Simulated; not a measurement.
**Structures of SrGaGeH: which is lowest?**

Plane-wave DFT with scalar-relativistic PAW potentials, cutoff 420 eV, Γ-centred meshes chosen by cell and gap, Gaussian smearing with energies taken to zero width. Every cell was relaxed (cell and atoms) in a run of its own, within the symmetry of its start. Functional: PBE.

Relaxed structures (starts from databases or built by putting these elements on another compound's sites):
A. P4/nmm, 8 atoms in the computed cell, a = 4.233 Å, c = 8.853 Å; sites (symmetry × multiplicity) Sr 4mm × 2, Ga -4m2 × 2, Ge 4mm × 2, H -4m2 × 2; start: built
B. P3m1, 4 atoms in the computed cell, a = 4.254 Å, c = 5.016 Å; sites (symmetry × multiplicity) Sr 3m. × 1, Ga 3m. × 1, Ge 3m. × 1, H 3m. × 1; start: database

**Question.** Rank them by energy. Could pressure change the order?

**Answer.**
```csv
structure,group,E − E(lowest) (meV/atom),V (Å³/atom),gap on mesh (eV)
B,P3m1,0.0,19.66,0.39
A,P4/nmm,54,19.83,0.00
```

B is lowest, 54 meV/atom under A. The lowest is also the densest of these, so pressure wouldn't bring one of the others in at first order. Other structures may lie lower than all of these, and vibrations aren't counted.

Timing: of two timed runs behind this (PBE cell relaxation; inputs of 4 to 8 atoms), the shorter took 3.3 min of wall time and the longer 7.1 min, on one thread of Arm Neoverse V1. Launch command: `dft run input.yaml --threads 1 --pin off --max-ram 2560MiB --backend cpu --events-out ev --progress --plain --runs-dir out`. The hosts were shared, and the program was a development build.
